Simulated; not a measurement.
Which way does CsBr + LiCl ⇌ CsCl + LiBr run?

Plane-wave DFT with scalar-relativistic PAW potentials, cutoff 500 eV, Γ-centred meshes chosen by cell and gap, Gaussian smearing with energies taken to zero width. Every cell was relaxed (cell and atoms) in a run of its own, within the symmetry of its start. Functional: r2SCAN.

Total energies hold large constants for each element; a whole number of eV per atom of each element is taken off below, which cancels in a balanced reaction.

| compound | lowest structure computed | structures tried | V (Å³/atom) | gap on mesh (eV) | E (eV per formula unit, common shift removed) |
| --- | --- | --- | --- | --- | --- |
| CsBr | Pm-3m | 2 | 40.38 | 5.19 | -3.8367 |
| LiCl | Fm-3m | 2 | 16.70 | 7.29 | -3.7931 |
| CsCl | Pm-3m | 3 | 35.44 | 5.91 | -3.9386 |
| LiBr | P6_3mc | 2 | 25.03 | 5.64 | -3.4778 |

Work out the reaction energy at 0 K.

ΔE = E(CsCl) + E(LiBr) − E(CsBr) − E(LiCl) = 0.213 eV, or 21 kJ per mole of reaction (53 meV/atom). The left side is lower: Cs takes Br and Li takes Cl. Pauling's electronegativities (Cs 0.79, Li 0.98; Br 2.96, Cl 3.16) would pair Cs with Cl, the most ionic bond; the result goes the other way, so matching of sizes, lattice energies or covalent bonding outweigh it. The smaller cation ends with the smaller anion, the pairing that gives the greater sum of ionic lattice energies, which go as 1/(r₊ + r₋). All four are computed as solids; where they are solids at ordinary conditions entropy changes little. A lower structure that wasn't tried would shift the value, and mixed crystals may lie lower than either side. This functional puts LiBr lowest in P6_3mc, which isn't its usual phase at room temperature.

Spin-orbit coupling is left out, which matters for the bands of heavy elements.

Timing: 4 timed runs behind this (r2SCAN cell relaxation; inputs of 2 to 4 atoms) took 8.2 to 47 s of wall time each, on 1 to 2 threads of various Arm Neoverse and Intel Xeon processors. Launch command of the longest: `dft run input.yaml --threads 1 --pin off --max-ram 2560MiB --backend cpu --events-out ev --progress --plain --runs-dir out`. The hosts were shared, so the times are rough. The program was a development build.
